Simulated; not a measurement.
**H interstitial in SiO2**

Theory: DFT PBE, scalar-relativistic, plane waves, PAW. Run with 420 eV cutoff, 2×2×2 k-mesh, shifted by half a step, Gaussian smearing of 0.01 eV, collinear spin in charge 0 alone.

Host crystal, relaxed:

```
CELL_PARAMETERS angstrom
5.01843 0.00000 0.00000
-2.50922 4.34609 0.00000
0.00000 0.00000 5.50950
ATOMIC_POSITIONS crystal
Si 0.00000 0.47642 0.33333
Si 0.52358 0.52358 0.00000
Si 0.47642 0.00000 0.66667
O 0.15837 0.74396 0.53898
O 0.58559 0.84163 0.87232
O 0.25604 0.41441 0.20565
O 0.41441 0.25604 0.79435
O 0.84163 0.58559 0.12768
O 0.74396 0.15837 0.46102
```

Supercell of 27 atoms, rows in host cell vectors: 1 0 -1; -1 -1 -1; 0 1 -1. Atoms relax at the host's cell from a start displaced at random by 0.06 Å near the defect, so other minima may exist. The cell is small, so energies carry finite-size errors of tenths of an eV. The host's Kohn–Sham gap is 5.68 eV. Atoms are taken from and returned to the elements' standard states. Charged cells are corrected for image charges with the computed static dielectric tensor (mean 4.6) and aligned with the host's potential at far atoms (alignment terms reach 0.10 eV). No band-filling term is added, and the Fermi level counts from the host's valence band top.

Defect: H interstitial at (0.000, 0.333, 0.833) of the host cell.

What is the formation energy of the neutral defect?

2.67 eV.

Does the neutral defect carry a moment, and how do its surroundings relax?

It changes the cell's moment by 1.00 μB. The nearest neighbours before are 2 O at 2.31 Å, 2 O at 2.35 Å, 2 O at 2.42 Å, 2 Si at 2.48 Å; after relaxation the atoms near the site are 2 O at 2.38 Å, 2 O at 2.42 Å, 1 O at 2.44 Å, 1 O at 2.45 Å, 1 Si at 2.50 Å, 1 Si at 2.52 Å, 1 O at 2.74 Å, 1 O at 2.79 Å; the largest move is 0.10 Å.

Charges +1, 0, -1 were computed. Which is stable where in the gap?

Among the charges computed the stable one is +1 at the valence band top, changing to -1 at 3.82 eV. Other sites of the defect weren't tried. Levels between neighbouring charges: (+1/0) 4.37 eV, (0/-1) 3.27 eV.

Run times: 7 of the runs behind this (inputs of 2 to 28 atoms) took 1.4 s to 2.3 min of wall time each (median 39 s), on 1 to 4 threads of Arm Neoverse V1 or Arm Neoverse V2 (where recorded). Among them: PBE single point (27 atoms), 2.4 s on 4 threads; PBE relaxation (3 runs, 28 atoms), 1.7 to 2.3 min each on 4 threads. Launch command of the longest: `dft run input.yaml --threads 4 --pin off --max-ram 10240MiB --backend cpu --events-out ev --progress --plain --runs-dir out`. The times give a sense of scale, and aren't a controlled comparison. Some machines were shared, so the times are rough. The program was a development build.
